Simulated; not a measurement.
# SnS (Pnma): further runs

Aim: see how the results for SnS move with the level of theory and the settings. Levels: PBEsol+D4, PBE. Tasks: single point, equation of state, band structure.

All numbers are computed with an electronic-structure code; they aren't measurements. Logs are shortened: lines on timing, memory, paths and dates and some standing lists are left out, and cuts for length are marked.

**Experimental background.**

“Linear dichroism of the optical properties of SnS and SnSe van der Waals crystals”, 2024, arxiv:2409.17412 reports, for a bulk crystal of SnS at 20 K: band gap 1.16 eV (indirect).

The results are compared with them further down.

## (1) Starting point

Symmetry: Pnma, No. 62, orthorhombic system. The conventional cell has a = 11.200 Å, b = 3.987 Å, c = 4.334 Å, α = 90.00°, β = 90.00°, γ = 90.00°. Around Sn (site symmetry m) lie 3 S at 2.63 to 2.67 Å. Around S (site symmetry m) lie 3 Sn at 2.63 to 2.67 Å.

## (2) Single point, PBEsol+D4, 22.74 Å³/atom (volume scaled by 0.94)

File input.yaml:

```yaml
crystal:
  lattice:
    - [10.9713644176, 0.0, 0.0]
    - [0.0, 3.9056098154, 0.0]
    - [0.0, 0.0, 4.2455261952]
  atoms:
    - { symbol: Sn, position: [0.8806, 0.75, 0.8802] }
    - { symbol: Sn, position: [0.6194, 0.25, 0.3802] }
    - { symbol: Sn, position: [0.3806, 0.75, 0.6198] }
    - { symbol: Sn, position: [0.1194, 0.25, 0.1198] }
    - { symbol: S, position: [0.1492, 0.75, 0.5207] }
    - { symbol: S, position: [0.3508, 0.25, 0.0207] }
    - { symbol: S, position: [0.6492, 0.75, 0.9793] }
    - { symbol: S, position: [0.8508, 0.25, 0.4793] }
hamiltonian:
  xc: pbesol
  pseudopotentials: { kind: paw }
  dispersion: d4
kpoints:
  mp_grid: { grid: [3, 7, 6] }
scf:
  occupations: { method: fermi_dirac, width: 0.05 }
output:
  forces: true
  stress: true
  eigenvalues: true
```

Potentials or basis: built-in PAW.

Launch:

```
dft run input.yaml --threads 2 --pin off --max-ram 5120MiB --backend cpu --events-out ev --progress --plain --runs-dir out
```

Output:

```text
Warning: RAYON_NUM_THREADS=2 ignored (pool sized by the plan → 2); use --threads N
Engine: dft, aarch64-unknown-linux-gnu
Pseudopotentials: kind: paw
Pseudopotential: Sn, paw, valence charge 14, recommended cutoff 420 eV (normal), Sn.paw
Pseudopotential: S, paw, valence charge 6, recommended cutoff 420 eV (normal), S.paw
Functional definition: PBEsol
  exchange = pbesol_x
  correlation = pbesol_c
Crystal: 8 atoms, lattice volume = 181.920 Å³
Basis set: ecut = 420 eV, 3563 PW (Γ), exchange–correlation on 150×54×60 points (8 copies of the dense FFT grid, shifted against one another)
Bands: 48, of which v1, the nominal top of the filled ones, is band 40 counted from 1 (39 counted from 0)
Symmetry: 8 space group operations
Space group: Pnma (ITA 62), of the structure as read, at distance tolerance 5.7e-5 Å
k-points: 32 of 126
Non-local potential: Sn, projectors of the file, l = 0: 2, l = 1: 2, l = 2: 2, l = 3: 2
Non-local potential: S, projectors of the file, l = 0: 2, l = 1: 2, l = 2: 2
PAW form: soft (Blöchl's): semilocal exchange-correlation on the pseudo side does not see the compensation charge
PAW frozen core: Sn, regenerated for the run's functional, and the local potential with it (the file was generated under x = pbe(κ = 0.804, μ = 0.2195149727645171), c = pbe(β = 0.06672455060314922))
PAW frozen core: S, regenerated for the run's functional, and the local potential with it (the file was generated under x = pbe(κ = 0.804, μ = 0.2195149727645171), c = pbe(β = 0.06672455060314922))
PAW one-centre angular grid: Sn, 590 points (default); XC on 64 Gauss nodes
PAW one-centre angular grid: S, 110 points (default); XC on 64 Gauss nodes
Initial density: superposition of atomic densities (neutral atoms: chi_scale 0, normalization atom), corrected by the library's trained network
Initial wavefunctions: pseudopotential atomic-orbital guess
Functional: x = pbesol(κ = 0.804, μ = 0.12345679012345678), c = pbesol(β = 0.046)
SCF iter   1: F=—  HF=-27344.312013 eV  |F-HF|=—  |Δ(HF+E_count)|=         —  Δρ=5.58e-3  dr2=9.84e-2  ethr=1.77e-3  ⟨swp⟩=7.7  Hψ=6488  notcnv=0  defer=2
preconditioner: auto → Resta (q_TF=auto, 2.379 Å⁻¹)  ε∞=3.3  [insulator: Δε(μ)=0.668 eV  Ē_g=16.324 eV  σ=0.050 eV  W_gap=1.00  n_scr=48 (ndim 8)  ℏωp=24.6 eV  f_vac=0.000  D(μ)=0.00/eV (n_scr^D=0)  ε∞_Penn≈3.3]
SCF iter   2: F=—  HF=-27344.281440 eV  |F-HF|=—  |Δ(HF+E_count)|=   3.06e-2  Δρ=1.76e-3  dr2=6.01e-3  ethr=1.23e-4  ⟨swp⟩=2.0  Hψ=2325  notcnv=0  defer=58
SCF iter   3: F=—  HF=-27344.279951 eV  |F-HF|=—  |Δ(HF+E_count)|=   1.49e-3  Δρ=5.85e-4  dr2=5.43e-4  ethr=7.51e-6  ⟨swp⟩=2.1  Hψ=2737  notcnv=0  defer=58
SCF iter   4: F=—  HF=-27344.279976 eV  |F-HF|=—  |Δ(HF+E_count)|=   2.47e-5  Δρ=1.98e-4  dr2=6.61e-5  ethr=6.79e-7  ⟨swp⟩=1.9  Hψ=2030  notcnv=0  defer=58
SCF iter   5: F=—  HF=-27344.279940 eV  |F-HF|=—  |Δ(HF+E_count)|=   3.57e-5  Δρ=2.70e-5  dr2=1.28e-6  ethr=8.27e-8  ⟨swp⟩=2.1  Hψ=2111  notcnv=0  defer=58
SCF iter   6: F=-27344.279941 eV  HF=-27344.279941 eV  |F-HF|=1.45e-8  |Δ(HF+E_count)|=   7.74e-7  Δρ=6.19e-6  dr2=5.81e-8  ethr=1.25e-10  ⟨swp⟩=10.6  Hψ=7591  notcnv=0
SCF 1 converged in 6 iterations: F = -27344.279941 eV  dr2 = 5.81e-8
SCF converged after 6 iterations
Free energy (F): -27344.279941 eV
Harris-Foulkes:  -27344.279941 eV  (|F-HF|=1.45e-8)
Internal energy: -27344.279900 eV  (E = F + TS)
E sigma→0 (E₀):  -27344.279920 eV
Entropy (-TS):   -0.000040 eV (-0.005 meV/atom)
Fermi energy:    9.506304 eV
--- Per-component energies (eV) ---
  E_band       = -349.881763
  E_kinetic    = 1175.921938
  E_local      = -4115.800176  (includes V_loc(G=0)·N_el)
  E_nonlocal   = -7.556555
  E_hartree    = 2382.012069
  E_xc         = -1906.460082
  E_vxc        = -742.577644  (∫ρ·V_xc dr)
  E_paw        = -18588.231967  (= ΣΔE_a)
  E_vpaw       = -1423.892308  (= ΣTr[D̂ρ^β])
  E_aug_tail   = 0.000004  (compensation charges beyond the density's cutoff)
  E_ewald      = -6283.746367
  E_disp       = -1.805922  (pairwise vdW)
  E_core_change = 1.387156  (= ΣΔE_core)
  E_smearing   = -0.000040  (= −TS)
  E_closure    = -0.000000  (closes the sum)
  Σ components = -27344.279941   (vs F -27344.279941, Δ=0.00e0)
--- Forces (eV/Å), atoms counted from 1 ---
  atom   1  Sn     0.39807094     0.00000000     0.25904321
  atom   2  Sn    -0.39807094     0.00000000     0.25904321
  atom   3  Sn     0.39807094    -0.00000000    -0.25904321
  atom   4  Sn    -0.39807094    -0.00000000    -0.25904321
  atom   5  S     -0.28332400     0.00000000     0.23611489
  atom   6  S      0.28332400     0.00000000     0.23611489
  atom   7  S     -0.28332400    -0.00000000    -0.23611489
  atom   8  S      0.28332400    -0.00000000    -0.23611489
  max |Σ_I F_I| component: 8.33e-17 eV/Å
--- Stress (GPa, compression-positive) ---
        2.040166       0.000000      -0.000000
        0.000000       1.885528      -0.000000
       -0.000000      -0.000000       1.375398
  P = ⅓ Tr σ = 1.7670 GPa (17.670 kbar)
--- Band table (eV; the first three rows and the last of 32) ---
  k-point 0: bands = ["-12.2060", "-12.1750", "-12.1710", "-12.1544", "-12.1528", "-12.1475", "-12.1468", "-12.1453", "-12.1405", "-12.1378", "-12.1372", "-12.1222", "-12.1191", "-12.1189", "-12.0866", "-12.0858", "-12.0693", "-12.0684", "-12.0655", "-12.0486", "-5.2954", "-4.9286", "-3.8548", "-3.2423", "1.5911", "2.6978", "3.1440", "4.3182", "4.3666", "5.0741", "5.2027", "5.2673", "5.6274", "5.6342", "6.4169", "6.7300", "6.9864", "7.8631", "8.2085", "8.5279", "9.8469", "11.7399", "11.8322", "12.1437", "12.3940", "12.8762", "13.1144", "14.2021"]
  k-point 1: bands = ["-12.2025", "-12.1737", "-12.1721", "-12.1551", "-12.1547", "-12.1499", "-12.1477", "-12.1426", "-12.1402", "-12.1365", "-12.1327", "-12.1224", "-12.1199", "-12.1155", "-12.0884", "-12.0828", "-12.0709", "-12.0705", "-12.0641", "-12.0496", "-5.1498", "-4.7921", "-3.8372", "-3.2912", "1.1079", "2.3774", "2.9390", "3.3967", "3.9524", "5.3089", "5.3810", "5.7930", "5.8877", "6.4534", "6.5094", "7.0238", "7.1914", "7.8653", "8.4429", "8.5284", "10.0292", "11.1501", "11.9565", "12.1193", "12.1242", "12.1543", "13.4624", "13.4830"]
  k-point 2: bands = ["-12.1937", "-12.1759", "-12.1699", "-12.1594", "-12.1578", "-12.1569", "-12.1492", "-12.1444", "-12.1322", "-12.1318", "-12.1240", "-12.1219", "-12.1203", "-12.1115", "-12.0879", "-12.0788", "-12.0769", "-12.0729", "-12.0607", "-12.0525", "-4.7519", "-4.4176", "-3.9033", "-3.5012", "0.5366", "1.5954", "1.9611", "2.7987", "4.0544", "5.5770", "5.8593", "6.2132", "6.6347", "6.6831", "6.8305", "7.0047", "7.5157", "8.5082", "8.5841", "9.0353", "10.2225", "10.7950", "10.8675", "11.2230", "11.6630", "12.1131", "12.1458", "12.7293"]
  k-point 31: bands = ["-12.2000", "-12.2000", "-12.1917", "-12.1917", "-12.1472", "-12.1472", "-12.1393", "-12.1393", "-12.1283", "-12.1283", "-12.1238", "-12.1238", "-12.0959", "-12.0959", "-12.0897", "-12.0897", "-12.0649", "-12.0649", "-12.0558", "-12.0558", "-3.5732", "-3.5732", "-3.4845", "-3.4845", "1.7469", "1.7469", "2.1109", "2.1109", "3.7230", "3.7230", "4.2046", "4.2046", "4.8010", "4.8010", "5.3071", "5.3071", "6.9428", "6.9428", "7.5018", "7.5018", "11.4727", "11.4727", "12.0452", "12.0452", "13.5266", "13.5266", "13.7619", "13.7619"]
```

Wall time 8.7 s (2 threads of Arm Neoverse V1, shared host); peak memory 0.54 GiB.

Results:

```
Free energy            : -27344.2799 eV
Pressure               : 1.8 GPa
Largest force          : 0.475 eV/Å
Band gap on the k mesh : 0.72 eV, indirect (least direct gap 0.78 eV)
```

Caveat: odd divisions of the mesh miss points on the zone boundary, where band edges often lie, so the gap on the mesh can be too wide; spin-orbit coupling is left out, which moves the levels of the heavy elements; the PAW data sets come from PBE, with cores solved anew for the run's functional, which leaves a small shift of forces and pressure.

## (3) Single point, PBEsol+D4, 23.22 Å³/atom (volume scaled by 0.96)

input.yaml, as its differences from that of step 2:

```diff
@@ -2,5 +2,5 @@
   lattice:
-    - [10.9713644176, 0.0, 0.0]
-    - [0.0, 3.9056098154, 0.0]
-    - [0.0, 0.0, 4.2455261952]
+    - [11.048630093, 0.0, 0.0]
+    - [0.0, 3.9331150161, 0.0]
+    - [0.0, 0.0, 4.2754252521]
   atoms:
```

Potentials or basis: built-in PAW.

Launch:

```
dft run input.yaml --threads 2 --pin off --max-ram 5120MiB --backend cpu --events-out ev --progress --plain --runs-dir out
```

Run time: 9.4 s. Hardware: 2 threads of Arm Neoverse V1, shared host; peak memory 0.55 GiB.

Results (log left out):

| Quantity | Value |
| --- | --- |
| Free energy | -27344.3048 eV |
| Pressure | 0.3 GPa |
| Largest force | 0.321 eV/Å |
| Band gap on the k mesh | 0.79 eV, indirect (least direct gap 0.84 eV) |

Caveat: odd divisions of the mesh miss points on the zone boundary, where band edges often lie, so the gap on the mesh can be too wide; spin-orbit coupling is left out, which moves the levels of the heavy elements; the PAW data sets come from PBE, with cores solved anew for the run's functional, which leaves a small shift of forces and pressure.

## (4) Single point, PBEsol+D4, 23.71 Å³/atom (volume scaled by 0.98)

input.yaml, as its differences from that of step 3:

```diff
@@ -2,5 +2,5 @@
   lattice:
-    - [11.048630093, 0.0, 0.0]
-    - [0.0, 3.9331150161, 0.0]
-    - [0.0, 0.0, 4.2754252521]
+    - [11.1248299498, 0.0, 0.0]
+    - [0.0, 3.9602408045, 0.0]
+    - [0.0, 0.0, 4.3049118752]
   atoms:
```

Launch:

```
dft run input.yaml --threads 2 --pin off --max-ram 5120MiB --backend cpu --events-out ev --progress --plain --runs-dir out
```

It took 9.3 s on 2 threads of Arm Neoverse V1, shared host; peak memory 0.55 GiB.

It converged, with:

| Item | Value |
| --- | --- |
| Free energy | -27344.2969 eV |
| Pressure | -0.9 GPa |
| Largest force | 0.172 eV/Å |
| Band gap on the k mesh | 0.84 eV, indirect (least direct gap 0.89 eV) |

Caveat: odd divisions of the mesh miss points on the zone boundary, where band edges often lie, so the gap on the mesh can be too wide; spin-orbit coupling is left out, which moves the levels of the heavy elements; the PAW data sets come from PBE, with cores solved anew for the run's functional, which leaves a small shift of forces and pressure.

## (5) Single point, PBEsol+D4, 24.19 Å³/atom

input.yaml, as its differences from that of step 4:

```diff
@@ -2,5 +2,5 @@
   lattice:
-    - [11.1248299498, 0.0, 0.0]
-    - [0.0, 3.9602408045, 0.0]
-    - [0.0, 0.0, 4.3049118752]
+    - [11.2, 0.0, 0.0]
+    - [0.0, 3.987, 0.0]
+    - [0.0, 0.0, 4.334]
   atoms:
```

Launch:

```
dft run input.yaml --threads 2 --pin off --max-ram 5120MiB --backend cpu --events-out ev --progress --plain --runs-dir out
```

Wall time 9.5 s (2 threads of Arm Neoverse V1, shared host); peak memory 0.56 GiB.

It converged, with:

```yaml
Free_energy: -27344.2609 eV
Pressure: -2.0 GPa
Largest_force: 0.063 eV/Å
Band_gap_on_the_k_mesh: 0.89 eV, indirect (least direct gap 0.94 eV)
```

Caveat: odd divisions of the mesh miss points on the zone boundary, where band edges often lie, so the gap on the mesh can be too wide; spin-orbit coupling is left out, which moves the levels of the heavy elements; the PAW data sets come from PBE, with cores solved anew for the run's functional, which leaves a small shift of forces and pressure.

## (6) Single point, PBEsol+D4, 24.68 Å³/atom (volume scaled by 1.02)

input.yaml, as its differences from that of step 5:

```diff
@@ -2,5 +2,5 @@
   lattice:
-    - [11.2, 0.0, 0.0]
-    - [0.0, 3.987, 0.0]
-    - [0.0, 0.0, 4.334]
+    - [11.2741743471, 0.0, 0.0]
+    - [0.0, 4.013404743, 0.0]
+    - [0.0, 0.0, 4.3627028232]
   atoms:
```

Potentials or basis: built-in PAW.

Launch:

```
dft run input.yaml --threads 2 --pin off --max-ram 5120MiB --backend cpu --events-out ev --progress --plain --runs-dir out
```

Wall time 10 s (2 threads of Arm Neoverse V1, shared host); peak memory 0.57 GiB.

Results (log left out):

| Property | Result |
| --- | --- |
| Free energy | -27344.2054 eV |
| Pressure | -2.5 GPa |
| Largest force | 0.184 eV/Å |
| Band gap on the k mesh | 0.94 eV, indirect (least direct gap 0.99 eV) |

Caveat: odd divisions of the mesh miss points on the zone boundary, where band edges often lie, so the gap on the mesh can be too wide; spin-orbit coupling is left out, which moves the levels of the heavy elements; the PAW data sets come from PBE, with cores solved anew for the run's functional, which leaves a small shift of forces and pressure.

## (7) Single point, PBEsol+D4, 25.16 Å³/atom (volume scaled by 1.04)

input.yaml, as its differences from that of step 6:

```diff
@@ -2,5 +2,5 @@
   lattice:
-    - [11.2741743471, 0.0, 0.0]
-    - [0.0, 4.013404743, 0.0]
-    - [0.0, 0.0, 4.3627028232]
+    - [11.3473853228, 0.0, 0.0]
+    - [0.0, 4.039466543, 0.0]
+    - [0.0, 0.0, 4.3910328562]
   atoms:
```

Launch:

```
dft run input.yaml --threads 2 --pin off --max-ram 5120MiB --backend cpu --events-out ev --progress --plain --runs-dir out
```

Run time: 11 s. Hardware: 2 threads of Arm Neoverse V1, shared host; peak memory 0.57 GiB.

Results (log left out):

```yaml
Free_energy: -27344.1474 eV
Pressure: -2.2 GPa
Largest_force: 0.477 eV/Å
Band_gap_on_the_k_mesh: 0.99 eV, indirect (least direct gap 1.04 eV)
```

Caveat: odd divisions of the mesh miss points on the zone boundary, where band edges often lie, so the gap on the mesh can be too wide; spin-orbit coupling is left out, which moves the levels of the heavy elements; the PAW data sets come from PBE, with cores solved anew for the run's functional, which leaves a small shift of forces and pressure.

## (8) Single point, PBEsol+D4, 25.64 Å³/atom (volume scaled by 1.06)

input.yaml, as its differences from that of step 7:

```diff
@@ -2,5 +2,5 @@
   lattice:
-    - [11.3473853228, 0.0, 0.0]
-    - [0.0, 4.039466543, 0.0]
-    - [0.0, 0.0, 4.3910328562]
+    - [11.4196636111, 0.0, 0.0]
+    - [0.0, 4.065196323, 0.0]
+    - [0.0, 0.0, 4.4190019724]
   atoms:
```

Launch:

```
dft run input.yaml --threads 2 --pin off --max-ram 5120MiB --backend cpu --events-out ev --progress --plain --runs-dir out
```

It took 11 s on 2 threads of Arm Neoverse V1, shared host; peak memory 0.58 GiB.

The run converged. Its results:

* Free energy: -27344.0942 eV
* Pressure: -2.5 GPa
* Largest force: 0.653 eV/Å
* Band gap on the k mesh: 1.02 eV, indirect (least direct gap 1.08 eV)

Caveat: odd divisions of the mesh miss points on the zone boundary, where band edges often lie, so the gap on the mesh can be too wide; spin-orbit coupling is left out, which moves the levels of the heavy elements; the PAW data sets come from PBE, with cores solved anew for the run's functional, which leaves a small shift of forces and pressure.

## (9) Equation of state, PBEsol+D4

Potentials or basis: built-in PAW.

This step only gathers the single runs of the series.

Results:

```yaml
Equilibrium_volume: "23.30 Å³/atom (rough: see the caveat)"
Bulk_modulus_at_fixed_shape_and_positions: 74 GPa (rough)
```

Energy against volume, from the lowest point:
```tsv
volume (Å³/atom)	energy (meV/atom)
22.740	3.11
23.224	0.00
23.708	0.99
24.192	5.49
24.675	12.43
25.159	19.68
25.643	26.33
```

Caveat: the fit is doubtful: noisy points or a state that changes with volume; the cell was scaled at fixed shape and fractional positions, which overstates the stiffness of a crystal with free parameters, most of all of layers and chains.

[end of part 1 of 2]
